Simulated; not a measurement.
# Ag (P6_3/mmc): notebook

The runs below take Ag through single point, equation of state, with LDA.

Everything below comes from runs of the program. Logs are shortened: lines on timing, memory, paths and dates and some standing lists are left out, and cuts for length are marked.

## (1) The structure

Symmetry: P6_3/mmc, No. 194, hexagonal system. The conventional cell has a = 2.930 Å, b = 2.930 Å, c = 4.790 Å, α = 90.00°, β = 90.00°, γ = 120.00°. Around Ag (site symmetry -6m2) lie 12 Ag at 2.93 Å.

This isn't the form of Ag at room conditions, which is fcc.

## (2) Single point, LDA, 16.74 Å³/atom (volume scaled by 0.94)

File input.yaml:

```yaml
crystal:
  lattice:
    - [2.8701872985, 0.0, 0.0]
    - [-1.4350936493, 2.4856551142, 0.0]
    - [0.0, 0.0, 4.6922174607]
  atoms:
    - { symbol: Ag, position: [0.6666666667, 0.3333333333, 0.75] }
    - { symbol: Ag, position: [0.3333333333, 0.6666666667, 0.25] }
hamiltonian:
  xc: lda
  pseudopotentials: { kind: paw }
kpoints:
  mp_grid: { grid: [10, 10, 6] }
scf:
  occupations: { method: fermi_dirac, width: 0.05 }
output:
  forces: true
  stress: true
  eigenvalues: true
```

Potentials or basis: built-in PAW.

Run with:

```console
> dft run input.yaml --threads 2 --pin off --max-ram 5632MiB --backend cpu --events-out ev --progress --plain --runs-dir out
```

Output:

```text
Warning: RAYON_NUM_THREADS=2 ignored (pool sized by the plan → 2); use --threads N
Engine: dft, aarch64-unknown-linux-gnu
Pseudopotentials: kind: paw
Pseudopotential: Ag, paw, valence charge 19, recommended cutoff 420 eV (normal), Ag.paw
Functional definition: SPW92
  exchange = slater_x
  correlation = pw_c
Crystal: 2 atoms, lattice volume = 33.476 Å³
Basis set: ecut = 420 eV, 663 PW (Γ)
Bands: 23, of which v1, the nominal top of the filled ones, is band 19 counted from 1 (18 counted from 0)
Symmetry: 24 space group operations
Space group: P63/mmc (ITA 194), of the structure as read, at distance tolerance 3.2e-5 Å
k-points: 56 of 600
Non-local potential: Ag, projectors of the file, l = 0: 3, l = 1: 2, l = 2: 2, l = 3: 1
PAW form: soft (Blöchl's): semilocal exchange-correlation on the pseudo side does not see the compensation charge
PAW frozen core: Ag, regenerated for the run's functional, and the local potential with it (the file was generated under x = pbe(κ = 0.804, μ = 0.2195149727645171), c = pbe(β = 0.06672455060314922))
PAW one-centre angular grid: Ag, 590 points (default); XC on 64 Gauss nodes
Initial density: superposition of atomic densities (neutral atoms: chi_scale 0, normalization atom), corrected by the library's trained network
Initial wavefunctions: pseudopotential atomic-orbital guess
Functional: x = slater, c = lda
SCF iter   1: F=—  HF=-14916.272578 eV  |F-HF|=—  |Δ(HF+E_count)|=         —  Δρ=1.35e-2  dr2=5.04e-2  ethr=1.77e-3  ⟨swp⟩=4.7  Hψ=4811  notcnv=0
preconditioner: auto → none  [insulator: Δε(μ)=0.240 eV  Ē_g=11.317 eV  σ=0.050 eV  W_gap=0.75  n_scr=10 (ndim 8)  ℏωp=30.1 eV  f_vac=0.000  D(μ)=0.73/eV (n_scr^D=2)  ε∞_Penn≈8.1]
SCF iter   2: F=—  HF=-14916.257974 eV  |F-HF|=—  |Δ(HF+E_count)|=   1.46e-2  Δρ=3.34e-3  dr2=7.65e-4  ethr=1.33e-4  ⟨swp⟩=2.3  Hψ=2585  notcnv=0  defer=8
SCF iter   3: F=—  HF=-14916.257747 eV  |F-HF|=—  |Δ(HF+E_count)|=   2.26e-4  Δρ=1.48e-3  dr2=1.62e-4  ethr=2.01e-6  ⟨swp⟩=2.4  Hψ=2366  notcnv=0  defer=8
SCF iter   4: F=—  HF=-14916.257716 eV  |F-HF|=—  |Δ(HF+E_count)|=   3.13e-5  Δρ=6.21e-4  dr2=2.97e-5  ethr=4.26e-7  ⟨swp⟩=1.0  Hψ=1280  notcnv=0  defer=8
SCF iter   5: F=—  HF=-14916.257697 eV  |F-HF|=—  |Δ(HF+E_count)|=   1.94e-5  Δρ=1.29e-4  dr2=1.34e-6  ethr=7.82e-8  ⟨swp⟩=1.1  Hψ=1284  notcnv=0  defer=8
SCF iter   6: F=-14916.257696 eV  HF=-14916.257696 eV  |F-HF|=4.40e-9  |Δ(HF+E_count)|=   3.41e-7  Δρ=1.25e-5  dr2=1.23e-8  ethr=2.63e-10  ⟨swp⟩=4.6  Hψ=4922  notcnv=0
SCF 1 converged in 6 iterations: F = -14916.257696 eV  dr2 = 1.23e-8
SCF converged after 6 iterations
Free energy (F): -14916.257696 eV
Harris-Foulkes:  -14916.257696 eV  (|F-HF|=4.40e-9)
Internal energy: -14916.251739 eV  (E = F + TS)
E sigma→0 (E₀):  -14916.254718 eV
Entropy (-TS):   -0.005957 eV (-2.979 meV/atom)
Fermi energy:    17.355339 eV
--- Per-component energies (eV) ---
  E_band       = -465.885293
  E_kinetic    = 1055.381973
  E_local      = -4338.703054  (includes V_loc(G=0)·N_el)
  E_nonlocal   = 172.786230
  E_hartree    = 1970.241813
  E_xc         = -367.767966
  E_vxc        = -469.739551  (∫ρ·V_xc dr)
  E_paw        = -7540.401771  (= ΣΔE_a)
  E_vpaw       = -826.098858  (= ΣTr[D̂ρ^β])
  E_aug_tail   = 0.000532  (compensation charges beyond the density's cutoff)
  E_ewald      = -5869.239111
  E_core_change = 1.449615  (= ΣΔE_core)
  E_smearing   = -0.005957  (= −TS)
  E_closure    = -0.000000  (closes the sum)
  Σ components = -14916.257696   (vs F -14916.257696, Δ=0.00e0)
--- Forces (eV/Å), atoms counted from 1 ---
  atom   1  Ag     0.00000000    -0.00000000     0.00000000
  atom   2  Ag     0.00000000     0.00000000     0.00000000
  max |Σ_I F_I| component: 2.31e-18 eV/Å
--- Stress (GPa, compression-positive) ---
       -4.702340      -0.000000       0.000000
       -0.000000      -4.702340       0.000000
        0.000000       0.000000      -5.329042
  P = ⅓ Tr σ = -4.9112 GPa (-49.112 kbar)
--- Band table (eV; the first three rows and the last of 56) ---
  k-point 0: bands = ["-74.4051", "-74.3864", "-38.0352", "-37.8802", "-37.8802", "-37.8573", "-37.8534", "-37.8534", "9.3715", "10.8656", "12.5492", "12.6555", "12.6555", "12.9060", "12.9060", "13.2779", "13.2779", "14.3419", "14.3419", "16.8647", "20.9961", "33.0107", "34.8491"]
  k-point 1: bands = ["-74.4039", "-74.3876", "-38.0234", "-37.8784", "-37.8784", "-37.8693", "-37.8552", "-37.8552", "9.5909", "10.9077", "12.5044", "12.6018", "12.6018", "12.8469", "12.8469", "13.4232", "13.4232", "14.3183", "14.3183", "15.7000", "22.5295", "32.7171", "34.4999"]
  k-point 2: bands = ["-74.4004", "-74.3911", "-37.9911", "-37.9021", "-37.8735", "-37.8735", "-37.8601", "-37.8601", "10.1846", "10.9764", "12.4504", "12.5549", "12.5549", "12.7151", "12.7151", "13.7189", "13.7189", "13.9572", "14.2190", "14.2190", "25.3982", "31.4845", "33.3979"]
  k-point 55: bands = ["-74.3818", "-74.3818", "-38.0015", "-38.0015", "-37.9566", "-37.9566", "-37.8928", "-37.8928", "11.6355", "11.6355", "12.1754", "12.1754", "12.7171", "12.7171", "13.3430", "13.3430", "14.4160", "14.4160", "20.5268", "20.5268", "23.5708", "23.5708", "23.9033"]
```

Run time: 1.2 s. Hardware: 2 threads of Arm Neoverse V1, shared host; peak memory 0.29 GiB.

What came out:

* Free energy: -14916.2577 eV
* Pressure: -4.9 GPa
* Band gap on the k mesh: none (metal or under the smearing width)

Caveat: the PAW data sets come from PBE, with cores solved anew for the run's functional, which leaves a small shift of forces and pressure.

## (3) Single point, LDA, 17.09 Å³/atom (volume scaled by 0.96)

input.yaml: that of step 2 with these lines changed.

```diff
@@ -2,5 +2,5 @@
   lattice:
-    - [2.8701872985, 0.0, 0.0]
-    - [-1.4350936493, 2.4856551142, 0.0]
-    - [0.0, 0.0, 4.6922174607]
+    - [2.8904005511, 0.0, 0.0]
+    - [-1.4452002756, 2.5031603044, 0.0]
+    - [0.0, 0.0, 4.7252623344]
   atoms:
```

Potentials or basis: built-in PAW.

Run with:

```console
> dft run input.yaml --threads 2 --pin off --max-ram 5632MiB --backend cpu --events-out ev --progress --plain --runs-dir out
```

Wall time 1.2 s (2 threads of Arm Neoverse V1, shared host); peak memory 0.29 GiB.

The run converged. Its results:

| Item | Value |
| --- | --- |
| Free energy | -14916.2310 eV |
| Pressure | -7.1 GPa |
| Band gap on the k mesh | none (metal or under the smearing width) |

Caveat: the PAW data sets come from PBE, with cores solved anew for the run's functional, which leaves a small shift of forces and pressure.

## (4) Single point, LDA, 17.45 Å³/atom (volume scaled by 0.98)

input.yaml: that of step 3 with these lines changed.

```diff
@@ -2,5 +2,5 @@
   lattice:
-    - [2.8904005511, 0.0, 0.0]
-    - [-1.4452002756, 2.5031603044, 0.0]
-    - [0.0, 0.0, 4.7252623344]
+    - [2.910334978, 0.0, 0.0]
+    - [-1.455167489, 2.5204240244, 0.0]
+    - [0.0, 0.0, 4.7578513803]
   atoms:
```

Run with:

```console
> dft run input.yaml --threads 2 --pin off --max-ram 5632MiB --backend cpu --events-out ev --progress --plain --runs-dir out
```

Wall time 1.3 s (2 threads of Arm Neoverse V1, shared host); peak memory 0.29 GiB.

Results (log left out):

| Item | Value |
| --- | --- |
| Free energy | -14916.1955 eV |
| Pressure | -8.9 GPa |
| Band gap on the k mesh | none (metal or under the smearing width) |

Caveat: the PAW data sets come from PBE, with cores solved anew for the run's functional, which leaves a small shift of forces and pressure.

## (5) Single point, LDA, 17.81 Å³/atom

input.yaml: that of step 4 with these lines changed.

```diff
@@ -2,5 +2,5 @@
   lattice:
-    - [2.910334978, 0.0, 0.0]
-    - [-1.455167489, 2.5204240244, 0.0]
-    - [0.0, 0.0, 4.7578513803]
+    - [2.93, 0.0, 0.0]
+    - [-1.465, 2.5374544331, 0.0]
+    - [0.0, 0.0, 4.79]
   atoms:
```

Run with:

```console
> dft run input.yaml --threads 2 --pin off --max-ram 5632MiB --backend cpu --events-out ev --progress --plain --runs-dir out
```

Wall time 1.6 s (2 threads of Arm Neoverse V1, shared host); peak memory 0.3 GiB.

Results (log left out):

* Free energy: -14916.1523 eV
* Pressure: -10.5 GPa
* Band gap on the k mesh: none (metal or under the smearing width)

Caveat: the PAW data sets come from PBE, with cores solved anew for the run's functional, which leaves a small shift of forces and pressure.

## (6) Single point, LDA, 18.16 Å³/atom (volume scaled by 1.02)

input.yaml: that of step 5 with these lines changed.

```diff
@@ -2,5 +2,5 @@
   lattice:
-    - [2.93, 0.0, 0.0]
-    - [-1.465, 2.5374544331, 0.0]
-    - [0.0, 0.0, 4.79]
+    - [2.949404539, 0.0, 0.0]
+    - [-1.4747022695, 2.5542592568, 0.0]
+    - [0.0, 0.0, 4.8217227788]
   atoms:
```

Potentials or basis: built-in PAW.

Run with:

```console
> dft run input.yaml --threads 2 --pin off --max-ram 5632MiB --backend cpu --events-out ev --progress --plain --runs-dir out
```

Wall time 1.3 s (2 threads of Arm Neoverse V1, shared host); peak memory 0.3 GiB.

It converged, with:

| Property | Result |
| --- | --- |
| Free energy | -14916.1027 eV |
| Pressure | -11.8 GPa |
| Band gap on the k mesh | none (metal or under the smearing width) |

Caveat: the PAW data sets come from PBE, with cores solved anew for the run's functional, which leaves a small shift of forces and pressure.

## (7) Single point, LDA, 18.52 Å³/atom (volume scaled by 1.04)

input.yaml: that of step 6 with these lines changed.

```diff
@@ -2,5 +2,5 @@
   lattice:
-    - [2.949404539, 0.0, 0.0]
-    - [-1.4747022695, 2.5542592568, 0.0]
-    - [0.0, 0.0, 4.8217227788]
+    - [2.9685570532, 0.0, 0.0]
+    - [-1.4842785266, 2.5708458207, 0.0]
+    - [0.0, 0.0, 4.8530335443]
   atoms:
@@ -19 +19,5 @@
   eigenvalues: true
+  write_density: true
+  write_potential: true
+  elf: true
+  volumetric_format: npy
```

Run with:

```console
> dft run input.yaml --threads 2 --pin off --max-ram 5632MiB --backend cpu --events-out ev --progress --plain --runs-dir out
```

It took 1.8 s on 2 threads of Arm Neoverse V1, shared host; peak memory 0.31 GiB.

The run converged. Its results:

```yaml
Free_energy: -14916.0474 eV
Pressure: -13.0 GPa
Band_gap_on_the_k_mesh: none (metal or under the smearing width)
```

Caveat: the PAW data sets come from PBE, with cores solved anew for the run's functional, which leaves a small shift of forces and pressure.

## (8) Single point, LDA, 18.87 Å³/atom (volume scaled by 1.06)

input.yaml: that of step 7 with these lines changed.

```diff
@@ -2,5 +2,5 @@
   lattice:
-    - [2.9685570532, 0.0, 0.0]
-    - [-1.4842785266, 2.5708458207, 0.0]
-    - [0.0, 0.0, 4.8530335443]
+    - [2.9874655697, 0.0, 0.0]
+    - [-1.4937327848, 2.5872210763, 0.0]
+    - [0.0, 0.0, 4.8839454194]
   atoms:
@@ -19,5 +19 @@
   eigenvalues: true
-  write_density: true
-  write_potential: true
-  elf: true
-  volumetric_format: npy
```

Run with:

```console
> dft run input.yaml --threads 2 --pin off --max-ram 5632MiB --backend cpu --events-out ev --progress --plain --runs-dir out
```

It took 1.3 s on 2 threads of Arm Neoverse V1, shared host; peak memory 0.3 GiB.

It converged, with:

```
Free energy            : -14915.9875 eV
Pressure               : -14.0 GPa
Band gap on the k mesh : none (metal or under the smearing width)
```

Caveat: the PAW data sets come from PBE, with cores solved anew for the run's functional, which leaves a small shift of forces and pressure.

## (9) Equation of state, LDA

Potentials or basis: built-in PAW.

No new run: the results of the series are fitted here.

Results:

- Equilibrium volume: 16.08 Å³/atom (rough: see the caveat)
- Bulk modulus at fixed shape and positions: 137 GPa (rough)

Energy against volume, from the lowest point:
```
volume (Å³/atom)  energy (meV/atom)
          16.738               0.00
          17.094              13.35
          17.450              31.12
          17.806              52.69
          18.162              77.52
          18.518             105.13
          18.875             135.11
```

Caveat: the minimum lies near or beyond the end of the volumes run; the cell was scaled at fixed shape and fractional positions, which overstates the stiffness of a crystal with free parameters, most of all of layers and chains.
